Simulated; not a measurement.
# SbAs (R3m)

Computed with DFT PBE+D3(BJ), scalar-relativistic, plane waves, PAW.

Settings: cutoff 420 eV, Γ-centred mesh 12×12×12 on the computed 2-atom cell, Gaussian smearing of 0.10 eV; no spin polarisation.

The structure is relaxed at this level of theory with its symmetry kept. Whether it is the stable form of this composition wasn't checked.

```
Sb As
1.0
     2.02956    1.17177    3.50443
    -2.02956    1.17177    3.50443
     0.00000   -2.34354    3.50443
Sb As
1 1
Direct
  0.23402 0.23402 0.23402
  0.76597 0.76597 0.76597
```

| Property | Result |
| --- | --- |
| Space group | R3m (No. 160) |
| Volume per atom | 168.7 bohr³ |
| Kohn–Sham band gap | none (metal) |
| Density of states at the Fermi level | 0.10 states/eV per cell (so small that it hangs on the mesh: a semimetal, or crossings between mesh points) |
| Löwdin character within 0.5 eV of the Fermi level | Sb 5p 47 %, As 4p 33 %, As 4s 9 % |
| Bulk modulus | 49 GPa |
| Its pressure derivative | 6.2 |
| Bader charges (e) | Sb (1 in the cell) 0.42, As (1 in the cell) -0.42 |

Spin-orbit coupling is left out, which matters for the bands of heavy elements.

Timing: 9 of the runs behind this (inputs of 2 atoms) needed 33 to 95 s of wall time each (median 76 s), on 1 to 2 threads of Arm Neoverse V2 or Intel Xeon 6975P-C (Granite Rapids). The hosts were shared with other jobs. The program was a development build.
